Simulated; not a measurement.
**LiRhO2: one crystal by all-electron and frozen-core methods**

Aim: solve LiRhO2 at one geometry with all-electron LAPW, frozen-core PAW and datasets made for this crystal, and see where they agree.

The COD entry's cell or inner coordinates are ideal or old and differ from later refinements, so a difference from it is no clean test against experiment.

Computed with an electronic-structure code (DFT PBE, scalar-relativistic, unless a step's input says otherwise).

### Step 1. The system as given

It takes space group R-3m (No. 166, trigonal). The conventional cell has a = 3.020 Å, b = 3.020 Å, c = 14.300 Å, α = 90.00°, β = 90.00°, γ = 120.00°. Li (site symmetry -3m) is surrounded by 6 O at 2.11 Å. Rh (site symmetry -3m) has 6 O at 2.11 Å as nearest neighbours. Around O (site symmetry 3m) lie 3 Li at 2.11 Å and 3 Rh at 2.11 Å.

Structure file:

```
CELL_PARAMETERS angstrom
1.51000 0.87180 4.76667
-1.51000 0.87180 4.76667
0.00000 -1.74360 4.76667
ATOMIC_POSITIONS crystal
Li 0.50000 0.50000 0.50000
Rh 0.00000 0.00000 0.00000
O 0.25000 0.25000 0.25000
O 0.75000 0.75000 0.75000
```


Atoms are numbered in the order of the input: Li1, Rh2, O3, O4.

### Step 2. All-electron LAPW

Input file input.yaml:

```yaml
crystal:
  lattice:
    - [1.5100007103, 0.8717993165, 4.76667]
    - [-1.5100007103, 0.8717993165, 4.76667]
    - [0.0, -1.7435986331, 4.76667]
  atoms:
    - { symbol: Li, position: [0.5, 0.5, 0.5] }
    - { symbol: Rh, position: [0.0, 0.0, 0.0] }
    - { symbol: O, position: [0.25, 0.25, 0.25] }
    - { symbol: O, position: [0.75, 0.75, 0.75] }
kpoints:
  mp_grid: { grid: [13, 13, 13] }
  band_path:
    path:
      - [0.0, 0.0, 0.0]
      - [0.5, 0.5, 0.5]
      - [0.8110329866, 0.1889670134, 0.5]
      - [0.5, -0.1889670134, 0.1889670134]
      - [0.5, 0.0, 0.0]
      - [0.0, 0.0, 0.0]
      - [0.3444835067, -0.3444835067, 0.0]
      - [0.6555164933, 0.0, 0.3444835067]
      - [0.5, 0.0, 0.5]
    npoints: 8
scf:
  occupations: { method: fermi_dirac, width: 0.08 }
hamiltonian:
  xc: pbe
  pseudopotentials: { kind: all_electron, lapw: { basis_error: 0.0005 } }
output:
  forces: true
  stress: true
  eigenvalues: true
  populations: true
  dos: { projected: true, de: 0.2, e_range: [-14, 8] }
```

Output (excerpt; [...] marks lines left out):

```text
Li: projections on atomic orbitals take those of the free atom 1s2 2s1, of charge +0.00 (hamiltonian.pseudopotentials.projection_atoms)
Rh: projections on atomic orbitals take those of the free atom 1s2 2s2 2p6 3s2 3p6 3d10 4s2 4p6 4d8 5s1, of charge +0.00 (hamiltonian.pseudopotentials.projection_atoms)
O: projections on atomic orbitals take those of the free atom 1s2 2s2 2p4, of charge +0.00 (hamiltonian.pseudopotentials.projection_atoms)
LAPW: plane waves up to 10.303 Å⁻¹, error target 5.0e-4 eV per atom; small_component_spin mean_spin; Li in spheres of 1.163 Å, 3 of its electrons in bands, Dirac shells []; O in spheres of 0.949 Å, 8 of its electrons in bands, Dirac shells []; Rh in spheres of 1.163 Å, 35 of its electrons [...]
Pseudopotentials: kind: all_electron
Pseudopotential: Li, LAPW, valence charge 3, Koelling and Harmon's equation, gaussian nucleus
Pseudopotential: Rh, LAPW, valence charge 35, Koelling and Harmon's equation, gaussian nucleus
Pseudopotential: O, LAPW, valence charge 8, Koelling and Harmon's equation, gaussian nucleus
Functional definition: PBE
[...]
Crystal: 4 atoms, lattice volume = 37.650 Å³
Basis set: ecut = 404.4400985930953 eV, 675 PW (Γ), FFT grids on a1−a3, a2−a3, a3, exchange–correlation at level 2
Bands: 33, of which v1, the nominal top of the filled ones, is band 27 counted from 1 (26 counted from 0)
Symmetry: 12 space group operations
Space group: R-3m (ITA 166), of the structure as read, at distance tolerance 3.4e-5 Å
k-points: 231 of 2197
[...]
SCF iter   1: F=—  HF=-134492.893852 eV  |F-HF|=—  |Δ(HF+E_count)|=         —  Δρ=1.45e-1  dr2=1.15e1  ethr=2.12e-2  ⟨swp⟩=2.0  Hψ=46746  notcnv=0
[...]
the basis was enlarged: its passes take 1.7 MiB over the memory plan, 1 of 1 planned eigensolver slots
[...]
SCF iter  10: F=-134488.549070 eV  HF=-134488.549070 eV  |F-HF|=1.19e-9  |Δ(HF+E_count)|=   4.69e-8  Δρ=1.29e-6  dr2=9.57e-10  ethr=2.86e-10  ⟨swp⟩=2.0  Hψ=22213  notcnv=0
[...]
NSCF: frozen V_eff on 65 k-points
SCF converged after 10 iterations
Free energy (F): -134488.549070 eV
[...]
E sigma→0 (E₀):  -134488.548994 eV
Entropy (-TS):   -0.000153 eV (-0.038 meV/atom)
Fermi energy:    13.198776 eV
[...]
--- Forces (eV/Å), atoms counted from 1 ---
  atom   1  Li     0.00000000     0.00000000    -0.00000000
  atom   2  Rh    -0.00000000     0.00000000     0.00000000
  atom   3  O      0.00000000    -0.00000000     1.24485877
  atom   4  O      0.00000000     0.00000000    -1.24485877
[...]
--- Stress (GPa, compression-positive) ---
       -0.659706       0.000000       0.000000
        0.000000      -0.659706       0.000000
        0.000000       0.000000      -5.478390
  P = ⅓ Tr σ = -2.2659 GPa (-22.659 kbar)
--- Band table (eV; the first three rows and the last of 231) ---
[...]
--- Löwdin populations: 4 sites ---
  site symbol       q [e]
     0     Li      2.2732
     1     Rh     44.0532
     2      O      8.7711
     3      O      8.7711
  spilling = 0.002052 (of n_electrons = 64.000000)
```

Wall time 2.4 min (1 thread, shared host).

Result: pressure -2.27 GPa; gap 1.16 eV; largest force 1.245 eV/Å.

Levels at the path's labelled points, in eV from the valence-band top:

```
point  band 24  band 25  band 26  band 27  band 28  band 29  band 30
    Γ    -2.27    -1.68    -1.68    -0.62     1.88     1.88     4.02
    T    -2.64    -1.66    -1.66    -0.60     1.90     1.90     5.08
   H2    -3.58    -1.01    -0.43    -0.32     1.80     1.87     9.86
   H0    -3.58    -1.01    -0.43    -0.32     1.80     1.87     9.86
    L    -3.13    -1.76    -0.46    -0.01     1.76     1.92     8.89
    Γ    -2.27    -1.68    -1.68    -0.62     1.88     1.88     4.02
   S0    -3.63    -0.99    -0.39    -0.34     1.85     1.86     9.74
   S2    -3.63    -0.99    -0.39    -0.34     1.85     1.86     9.74
    F    -3.34    -2.19    -0.46    -0.05     2.23     2.29     6.79
```

### Step 3. Frozen-core PAW

input.yaml: that of step 2 with these lines changed.

```diff
@@ -28,3 +28,3 @@
   xc: pbe
-  pseudopotentials: { kind: all_electron, lapw: { basis_error: 0.0005 } }
+  pseudopotentials: { kind: paw }
 output:
@@ -33,3 +33,5 @@
   eigenvalues: true
+  efg: { contact_densities: true }
   populations: true
+  bader: true
   dos: { projected: true, de: 0.2, e_range: [-14, 8] }
```

Output:

```text
basis.fft_grid_basis auto: the FFT boxes are laid along the combinations [[1, 0, -1], [0, 1, -1], [0, 0, 1]] of the cell's own vectors, 3.020, 3.020 and 5.076 Å long. The dense box has 24×24×36 points. Along the cell's own vectors, as sized, it would have 36×36×36, 2.25 times as many. Of the 12 symmetry operations that the crystal satisfies within crystal.symmetry.tolerance (time reversal apart; of a slab, those that keep its plane) the dense box along the cell's own vectors carries 12, and the one as laid loses 8 of those. basis.fft_grid_basis: typed keeps the cell's own vectors: state it where this run's energies or levels are differenced outside the engine with another run's, or held beside a run that keeps those vectors.
Rh: output.efg is read without spin–orbit coupling, which moves field gradients at and beside such atoms by some per cent and up to a factor of two; PAW files take it under magnetization.noncollinear and magnetization.spin_orbit
Engine: dft
Pseudopotentials: kind: paw
Pseudopotential: Li, paw, valence charge 3, recommended cutoff 420 eV (normal)
Pseudopotential: Rh, paw, valence charge 17, recommended cutoff 420 eV (normal)
Pseudopotential: O, paw, valence charge 6, recommended cutoff 420 eV (normal)
[... 1 set-up line as earlier in the session ...]
  parameter kappa = 0.804
  parameter beta = 0.06672455060314922
  exchange = pbe_x(kappa = kappa, mu = beta*pi^2/3)
  correlation = pbe_c(beta = beta)
Crystal: 4 atoms, lattice volume = 37.650 Å³
Basis set: ecut = 420 eV, 717 PW (Γ), FFT grids on a1−a3, a2−a3, a3, exchange–correlation on 48×48×72 points (8 copies of the dense FFT grid, shifted against one another)
Bands: 20, of which v1, the nominal top of the filled ones, is band 16 counted from 1 (15 counted from 0)
[... 2 set-up lines as earlier in the session ...]
k-points: 231 of 2197
Non-local potential: Li, projectors of the file, l = 0: 3, l = 1: 2, l = 2: 1
Non-local potential: Rh, projectors of the file, l = 0: 3, l = 1: 2, l = 2: 2, l = 3: 1
Non-local potential: O, projectors of the file, l = 0: 2, l = 1: 2, l = 2: 1
PAW form: soft (Blöchl's): semilocal exchange-correlation on the pseudo side does not see the compensation charge
PAW one-centre angular grid: Li, 110 points (default); XC on 64 Gauss nodes
PAW one-centre angular grid: Rh, 590 points (default); XC on 64 Gauss nodes
PAW one-centre angular grid: O, 110 points (default); XC on 64 Gauss nodes
Initial density: superposition of atomic densities (neutral atoms: chi_scale 0, normalization atom), corrected by the library's trained network
Initial wavefunctions: pseudopotential atomic-orbital guess
Functional: x = pbe(κ = 0.804, μ = 0.2195149727645171), c = pbe(β = 0.06672455060314922)
SCF iter   1: F=—  HF=-7742.245874 eV  |F-HF|=—  |Δ(HF+E_count)|=         —  Δρ=2.15e-3  dr2=4.26e-4  ethr=1.77e-3  ⟨swp⟩=5.5  Hψ=19436  notcnv=0
preconditioner: auto → none  [insulator: Δε(μ)=1.165 eV  Ē_g=11.357 eV  σ=0.080 eV  W_gap=1.00  n_scr=16 (ndim 8)  ℏωp=28.4 eV  f_vac=0.000  D(μ)=0.00/eV (n_scr^D=0)  ε∞_Penn≈7.2]
SCF iter   2: F=—  HF=-7742.247499 eV  |F-HF|=—  |Δ(HF+E_count)|=   1.63e-3  Δρ=1.00e-3  dr2=7.33e-5  ethr=1.33e-6  ⟨swp⟩=2.7  Hψ=10231  notcnv=0
SCF iter   3: F=—  HF=-7742.247565 eV  |F-HF|=—  |Δ(HF+E_count)|=   6.55e-5  Δρ=2.51e-4  dr2=8.56e-6  ethr=2.29e-7  ⟨swp⟩=2.0  Hψ=8277  notcnv=0
SCF iter   4: F=—  HF=-7742.247571 eV  |F-HF|=—  |Δ(HF+E_count)|=   5.81e-6  Δρ=5.09e-5  dr2=2.70e-7  ethr=2.67e-8  ⟨swp⟩=2.0  Hψ=8085  notcnv=0
iter 5 did not close the SCF: its close was put off for the readings that it lacked (scf_convergence_deferred on its scf_iter line)
SCF iter   5: F=-7742.247571 eV  HF=-7742.247571 eV  |F-HF|=9.66e-9  |Δ(HF+E_count)|=   4.11e-7  Δρ=9.60e-6  dr2=1.17e-8  ethr=8.43e-10  ⟨swp⟩=2.0  Hψ=7182  notcnv=0
SCF iter   6: F=-7742.247571 eV  HF=-7742.247571 eV  |F-HF|=2.08e-10  |Δ(HF+E_count)|=   1.27e-8  Δρ=1.82e-6  dr2=5.12e-10  ethr=3.66e-11  ⟨swp⟩=1.8  Hψ=14658  notcnv=0
SCF 1 converged in 6 iterations: F = -7742.247571 eV  dr2 = 5.12e-10
NSCF: frozen V_eff on 65 k-points
SCF converged after 6 iterations
Free energy (F): -7742.247571 eV
Harris-Foulkes:  -7742.247571 eV  (|F-HF|=2.08e-10)
Internal energy: -7742.247421 eV  (E = F + TS)
E sigma→0 (E₀):  -7742.247496 eV
Entropy (-TS):   -0.000150 eV (-0.038 meV/atom)
Fermi energy:    12.426396 eV
--- Per-component energies (eV) ---
  E_band       = -285.045152
  E_kinetic    = 943.134652
  E_local      = -3023.357140  (includes V_loc(G=0)·N_el)
  E_nonlocal   = 419.629699
  E_hartree    = 1105.034134
  E_xc         = -379.125581
  E_vxc        = -479.259405  (∫ρ·V_xc dr)
  E_paw        = -3924.139278  (= ΣΔE_a)
  E_vpaw       = -355.265918  (= ΣTr[D̂ρ^β])
  E_aug_tail   = 0.005591  (compensation charges beyond the density's cutoff)
  E_ewald      = -2883.429498
  E_smearing   = -0.000150  (= −TS)
  E_closure    = 0.000000  (closes the sum)
  Σ components = -7742.247571   (vs F -7742.247571, Δ=0.00e0)
--- Forces (eV/Å), atoms counted from 1 ---
  atom   1  Li     0.00000000     0.00000000     0.00000000
  atom   2  Rh    -0.00000000     0.00000000     0.00000000
  atom   3  O      0.00000000    -0.00000000     1.24673415
  atom   4  O      0.00000000     0.00000000    -1.24673415
  max |Σ_I F_I| component: 1.73e-18 eV/Å
--- Stress (GPa, compression-positive) ---
       -0.630383       0.000000       0.000000
       -0.000000      -0.630383       0.000000
        0.000000       0.000000      -5.432395
  P = ⅓ Tr σ = -2.2311 GPa (-22.311 kbar)
--- PAW observables at the nuclei: V_zz in 10²¹ V/m², potentials from the cell's mean, atoms counted from 1 ---
  atom   1  Li V_zz =    +0.083132   η = 0.0000   by run symmetry: allowed
            electrostatic potential = -174.653076 V   contact ρ = 94.437801 e/Å³
  atom   2  Rh V_zz =    +2.971250   η = 0.0000   by run symmetry: allowed
            electrostatic potential = -7017.914688 V   contact ρ = 789855.782537 e/Å³
  atom   3  O  V_zz =    -1.539115   η = 0.0000   by run symmetry: allowed
            electrostatic potential = -625.866278 V   contact ρ = 2157.973891 e/Å³
  atom   4  O  V_zz =    -1.539115   η = 0.0000   by run symmetry: allowed
            electrostatic potential = -625.866278 V   contact ρ = 2157.973891 e/Å³
--- Band table (eV; the first three rows and the last of 231) ---
  k-point 0: bands = ["-66.7996", "-34.7246", "-34.6006", "-34.6006", "-32.9709", "-7.5531", "-6.3419", "4.8665", "6.2322", "6.2322", "9.2858", "9.2858", "9.5148", "10.0979", "10.0979", "11.1559", "13.6547", "13.6547", "15.7888", "18.3194"]
  k-point 1: bands = ["-66.7987", "-34.7227", "-34.6116", "-34.6032", "-32.9698", "-7.5005", "-6.3531", "4.9616", "6.1815", "6.2722", "8.8361", "9.0293", "9.4895", "10.2630", "10.3656", "11.1968", "13.5205", "13.6341", "16.0539", "18.6764"]
  k-point 2: bands = ["-66.7960", "-34.7176", "-34.6418", "-34.6103", "-32.9668", "-7.3536", "-6.3826", "5.2164", "6.0979", "6.3657", "7.9758", "8.6549", "9.3385", "10.3686", "10.7807", "11.3204", "13.3156", "13.5900", "16.7645", "19.5443"]
  k-point 230: bands = ["-66.7987", "-34.7242", "-34.6116", "-34.6032", "-32.9682", "-7.2252", "-6.6926", "6.0103", "6.1264", "6.3438", "7.9830", "8.6761", "8.8996", "10.2227", "10.3480", "11.2865", "13.5310", "13.6815", "17.0686", "19.2077"]
--- Löwdin populations: 4 sites ---
  site symbol       q [e]
     0     Li      2.2623
     1     Rh     16.0523
     2      O      6.7740
     3      O      6.7740
  spilling = 0.004295 (of n_electrons = 32.000000)
--- Bader charges: 4 sites ---
  site symbol  charge [e]  shift [e]
     0     Li      0.9007     0.0007
     1     Rh      1.1637     0.0058
     2      O     -1.0322     0.0025
     3      O     -1.0322     0.0025
  estimated error of the sums over rays = 4.1e-4 e
```

Wall time 28 s (1 thread, shared host).

Read from it: pressure -2.23 GPa; gap 1.17 eV; largest force 1.247 eV/Å; Vzz Li1 0.08 (η = 0.00), Rh2 2.97 (η = 0.00), O3 -1.54 (η = 0.00) (10²¹ V/m²).

```
atom  Bader charge (e)  basin volume (Å³)
 Li1             +0.90               2.96
 Rh2             +1.16              12.15
  O3             -1.03              11.27
```

[end of part 1 of 2]
